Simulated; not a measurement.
All numbers below come from DFT PBE, scalar-relativistic, plane waves, PAW. Settings: cutoff 420 eV, Γ-centred meshes spaced at most about 0.3 Å⁻¹, and about 0.25 Å⁻¹ or finer for metals (2π included), Gaussian smearing. No spin polarisation in the final relaxations.

All energies are static (0 K, no zero-point motion).

Two relaxed structures of BiTe3:

A.

```cif
data_structure
_symmetry_space_group_name_H-M 'R3m:H'
_symmetry_Int_Tables_number 160
_cell_length_a 4.3141
_cell_length_b 4.3141
_cell_length_c 24.8903
_cell_angle_alpha 90.000
_cell_angle_beta 90.000
_cell_angle_gamma 120.000
_cell_volume 401.18
loop_
_atom_site_label
_atom_site_type_symbol
_atom_site_symmetry_multiplicity
_atom_site_Wyckoff_symbol
_atom_site_fract_x
_atom_site_fract_y
_atom_site_fract_z
_atom_site_occupancy
Bi1 Bi 3 a 0.33333 0.66667 0.27391 1
Te1 Te 3 a 0.66667 0.33333 0.10995 1
Te2 Te 3 a 0.00000 0.00000 0.02243 1
Te3 Te 3 a 0.00000 0.00000 0.19522 1
```

B.

```cif
data_structure
_symmetry_space_group_name_H-M 'P4mm'
_symmetry_Int_Tables_number 99
_cell_length_a 3.9035
_cell_length_b 3.9035
_cell_length_c 10.6426
_cell_angle_alpha 90.000
_cell_angle_beta 90.000
_cell_angle_gamma 90.000
_cell_volume 162.17
loop_
_atom_site_label
_atom_site_type_symbol
_atom_site_symmetry_multiplicity
_atom_site_Wyckoff_symbol
_atom_site_fract_x
_atom_site_fract_y
_atom_site_fract_z
_atom_site_occupancy
Bi1 Bi 1 a 0.00000 0.00000 0.39209 1
Te1 Te 1 a 0.00000 0.00000 0.97168 1
Te2 Te 1 b 0.50000 0.50000 0.26110 1
Te3 Te 1 a 0.00000 0.00000 0.72761 1
```

Problem. Which form is favoured at zero pressure, and by what margin per atom?

Solution. A is lower, by 133 meV/atom. A has space group R3m (No. 160), 33.4 Å³/atom and no gap on its mesh; B has space group P4mm (No. 99), 40.5 Å³/atom and no gap. Counting Te atoms around Bi (those within 1.25 times the shortest such distance or 1.15 times the sum of covalent radii; a plus sign parts nearer from farther groups), A has Bi 6 and B has Bi 4+1. B holds Te–Te pairs (shortest 2.60 Å); in A the shortest Te–Te distance is 3.27 Å, near bonding range too. Even the lower one lies +0.05 eV/atom against the reference forms of the elements (uncorrected), so neither is stable at this level. In A, Bi has 6 Te at 3.17–3.22 Å; around Te on its first site lie 6 Te at 3.27–3.31 Å; around Te on its second site lie 3 Bi at 3.22 Å and 3 Te at 3.31 Å; 1 more site not described. In B, Bi is surrounded by 4 Te at 3.09 Å and 1 Te at 3.57 Å; Te on its first site is surrounded by 1 Te at 2.60 Å; Te on its second site is surrounded by 4 Bi at 3.09 Å; 1 more site not described. Origin: A is a Materials Project cell, relaxed; B was invented.

Weakly bound directions are ill-defined at this level, which has no dispersion term (P4mm), and this can change margins and order among such cells. These runs have no spin–orbit coupling, which can matter for Bi and Te. In R3m, P4mm an odd number of electrons in the primitive cell allows no gap without spin; a larger cell or a magnetic state could open one. A magnetic state wasn't ruled out in cells without spin, among them R3m, P4mm. Cells relaxed within their symmetry can be saddle points.

Run times: of two of the runs behind this (PBE cell relaxation; inputs of 4 atoms), the shorter took 3.6 min of wall time and the longer 8.3 min, on one thread of Intel Xeon Platinum 8488C (Sapphire Rapids). Launch command: `dft run input.yaml --threads 1 --pin off --max-ram 2560MiB --backend cpu --events-out ev --progress --plain --runs-dir out`. The hosts were shared, and the program was a development build.
